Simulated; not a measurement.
A crystal relaxed with r2SCAN has space group P4/nmm:1 (No. 129) and a = 3.777 Å, c = 6.820 Å.

```csv
atom,site,x,y,z
Y,2c,0.0000,0.5000,0.2270
Xx,2c,0.0000,0.5000,0.6457
F,2a,0.0000,0.0000,0.0000
```

r2SCAN gives a direct gap of 1.77 eV at Γ. HSE06 gives a direct gap of 2.28 eV at Γ. The PBE gap is direct at Γ: 1.35 eV. Meshes: r2SCAN 8×8×4, HSE06 4×4×2, PBE 8×8×4. r2SCAN's ε∞ is 5.8 along x and y, 4.5 along z.

Problem. Which element is Xx?
A. O
B. S
C. Te
D. Se

Solution. B. Xx is S: YSF (P4/nmm) from a database of computed structures. Y is surrounded by 4 F at 2.44 Å and 5 S at 2.81–2.86 Å; S is surrounded by 5 Y at 2.81–2.86 Å; F is surrounded by 4 Y at 2.44 Å.

The values are computed, spin-unpolarised, and not measurements.

Spin-orbit coupling is left out.

The meshes of the hybrids are coarse, so their gaps aren't converged to the digits shown.

Timing: 8 timed runs behind this (inputs of 6 atoms) took 2.2 to 69 s of wall time each (median 11 s), on 4 threads of Arm Neoverse V2. The hosts were shared, so the times are rough. The program was a development build.
